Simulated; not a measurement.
## NbIr: the change of energy less free atoms and pressure with volume scale

Results calculated with an electronic-structure code, not measured. Periodic Kohn-Sham DFT of a crystal at fixed atoms, scaled to volume_scale times the given cell; pressure positive in compression, energy less spherical unpolarised free atoms, largest_vzz the field gradient of largest size among the nuclei.

The cell before it is scaled or strained (space group P4/mmm, No. 123):
```
cell vectors (Å)
   2.8480     0.0000     0.0000
   0.0000     2.8480     0.0000
   0.0000     0.0000     3.8630
atoms (fractions of the cell vectors)
Nb  0.50000  0.50000  0.50000
Ir  0.00000  0.00000  0.00000
```

Settings of every row: method all-electron LAPW; functional PBE; relativity scalar; k mesh 14x14x11; filling fermi-dirac; smearing width 0.08 eV; basis error target 0.5 meV/atom; nucleus gaussian.

Atom start moment: 0 on all atoms.

Limits: no spin-orbit coupling on heavy atoms.

```
row  volume scale  V (Å³/atom)  energy less free atoms (eV/atom)  pressure (GPa)
  1          0.96        15.04                          -10.1898          19.614
  2          0.98       15.353                          -10.2215          12.851
  3             1       15.667                          -10.2405            6.77
  4          1.02        15.98                                 ?               ?
  5          1.04       16.293                           -10.246          -3.608
```

Question: what energy less free atoms and pressure should row 4 give?

Worked fit of energy less free atoms. Take u = (V_r/V)^(2/3) − 1 with V_r = 15.51 Å³ an atom, which is twice the finite (Eulerian) strain; such expansions in the strain, on which the Birch-Murnaghan equation of state is built, carry the rest volume and the bulk modulus. The shown rows have u = 0.02073, 0.00681, -0.00669, -0.0323. Least squares give energy less free atoms = −10.23248 + 1.4165 × u + 30.911 × u² eV/atom; a straight line predicts inner rows, each left out in turn, worse (root mean square 0.014 against 0.0002 eV/atom). The rows lie off it by 0.0000, -0.0001, 0.0001, 0.0000. Its lowest point lies at u = -0.0229, or V = 16.06 Å³ an atom, and the curvature there gives the bulk modulus at fixed shape and fractions, B = (4/9)(1 + u)² E″(u)/V = 262 GPa. Letting shape and atoms relax would as a rule lower it, by much in layered, chain or molecular crystals. The withheld row has u = -0.01971, so the fit gives −10.23248 + 1.4165 × (-0.01971) + 30.911 × (-0.01971)² = -10.2484 eV/atom.

The calculation gave -10.2483 eV/atom. The fit lies 0.0001 eV/atom (0.17 % of the column's range) below it, one unit of the last digit.

Worked fit of pressure. Take u = (V_r/V)^(2/3) − 1 with V_r = 15.51 Å³ an atom, which is twice the finite (Eulerian) strain; such expansions in the strain, on which the Birch-Murnaghan equation of state is built, carry the rest volume and the bulk modulus. The shown rows have u = 0.02073, 0.00681, -0.00669, -0.0323. Least squares give pressure = 9.7298 + 451.706 × u + 1201.71 × u² GPa; a straight line predicts inner rows, each left out in turn, worse (root mean square 0.53 against 0.022 GPa). The rows lie off it by 0.004, -0.011, 0.008, -0.001 (root mean square 0.0071 GPa). The pressure vanishes at u = -0.0229, or V = 16.06 Å³ an atom, and there the bulk modulus at fixed shape and fractions is B = −V dP/dV = (2/3)(1 + u) dP/du = 258 GPa. Letting shape and atoms relax would as a rule lower it, by much in layered, chain or molecular crystals. The withheld row has u = -0.01971, so the fit gives 9.7298 + 451.706 × (-0.01971) + 1201.71 × (-0.01971)² = 1.294 GPa.

The calculation gave 1.304 GPa. The fit lies 0.010 GPa (0.043 % of the column's range) below it; its largest miss of a shown row is 0.011 GPa.

Run times: 5 timed runs behind this (inputs of 2 atoms) took 1.7 to 2.1 min of wall time each (median 1.8 min), on one thread (processor not recorded). The program was a development build.
